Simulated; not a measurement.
**AsP: distorted cells**

Computed with an electronic-structure code, DFT PBE, scalar-relativistic, plane waves, PAW.

Cutoff 420 eV; k points 15×15×15 on the computed 2-atom cell (Γ-centred); Gaussian smearing, width 0.10 eV; no spin polarisation.

Reference cell:

```
P As
1.0
     1.84263    1.06384    3.32627
    -1.84263    1.06384    3.32627
     0.00000   -2.12769    3.32627
P As
1 1
Direct
  0.77252 0.77252 0.77252
  0.22748 0.22748 0.22748
```

Each variant moves atoms of this cell by the vectors given, if any (Å), and then applies a symmetric strain (tensor components, Cartesian axes). The reference cell isn't relaxed at this level. Energies are per atom at zero smearing, counted from the reference cell. Pressure is positive in compression.

1. strain (xx yy zz yz xz xy, %) 0.18 0.18 -5.82 0.00 0.00 0.00; moves: P1 (0.000, 0.000, -0.250); As2 (0.000, 0.000, 0.250)
2. strain (xx yy zz yz xz xy, %) -0.03 -0.03 8.97 0.00 0.00 0.00; moves: P1 (0.000, 0.000, -0.060); As2 (0.000, 0.000, 0.060)
3. no strain; moves: P1 (0.000, 0.000, 0.090)
4. strain (xx yy zz yz xz xy, %) -2.81 -2.81 0.19 0.00 0.00 0.00; moves: P1 (0.000, 0.000, -0.100); As2 (0.000, 0.000, 0.100)
5. strain (xx yy zz yz xz xy, %) -3.34 -3.34 5.66 0.00 0.00 0.00; moves: P1 (0.000, 0.000, -0.150); As2 (0.000, 0.000, 0.150)
6. no strain; moves: As2 (0.001, 0.136, -0.179)
7. strain (xx yy zz yz xz xy, %) 1.08 1.08 10.08 0.00 0.00 0.00; moves: P1 (0.000, 0.000, 0.150); As2 (0.000, 0.000, -0.150)
8. strain (xx yy zz yz xz xy, %) 1.96 1.96 7.95 0.00 0.00 0.00; moves: P1 (0.000, 0.000, -0.150); As2 (0.000, 0.000, 0.150)
9. strain (xx yy zz yz xz xy, %) 0.13 0.13 -2.87 0.00 0.00 0.00; moves: P1 (0.000, 0.000, 0.100); As2 (0.000, 0.000, -0.100)
10. strain (xx yy zz yz xz xy, %) -1.86 -1.86 4.14 0.00 0.00 0.00; moves: P1 (0.000, 0.000, 0.250); As2 (0.000, 0.000, -0.250)
11. strain (xx yy zz yz xz xy, %) -1.00 -1.00 -9.99 0.00 0.00 0.00; moves: P1 (0.000, 0.000, 0.250); As2 (0.000, 0.000, -0.250)
12. strain (xx yy zz yz xz xy, %) 4.28 4.28 -4.72 0.00 0.00 0.00; moves: P1 (0.000, 0.000, 0.100); As2 (0.000, 0.000, -0.100)

The reference cell has pressure -0.32 GPa, largest force 0.012 eV/Å and gap none (metal).

```
variant  ΔE (meV/atom) P (GPa) largest force (eV/Å) gap on mesh (eV) space group
      1              ?        ?                     ?                 ?            ?
      2          116.7    -7.51                  1.64                 0          R3m
      3           17.1     2.05                  0.78                 0          R3m
      4           65.0    -0.55                  1.04                 0          R3m
      5          190.6    -5.40                  1.34                 0          R3m
      6           99.2     5.23                  1.90                 0           P1
      7          117.5     1.61                  1.81                 0          R3m
      8          304.6   -11.39                  1.51                 0          R3m
      9              ?        ?                     ?                 ?            ?
     10              ?        ?                     ?                 ?            ?
     11              ?        ?                     ?                 ?            ?
     12          110.0    -0.26                  1.30                 0          R3m
```

Question: Give the withheld rows.

Answer:
```csv
variant,ΔE (meV/atom),P (GPa),largest force (eV/Å),gap on mesh (eV),space group
1,109.1,-3.37,0.36,0,R3m
9,109.7,6.80,1.88,0,R3m
10,548.8,17.10,3.67,0,R3m
11,656.1,23.78,3.38,0,R3m
```

Timing: 13 timed runs behind this (PBE single point; inputs of 2 atoms) took 18 s to 2.1 min of wall time each (median 22 s), on one thread (processor not recorded). The program was a development build.
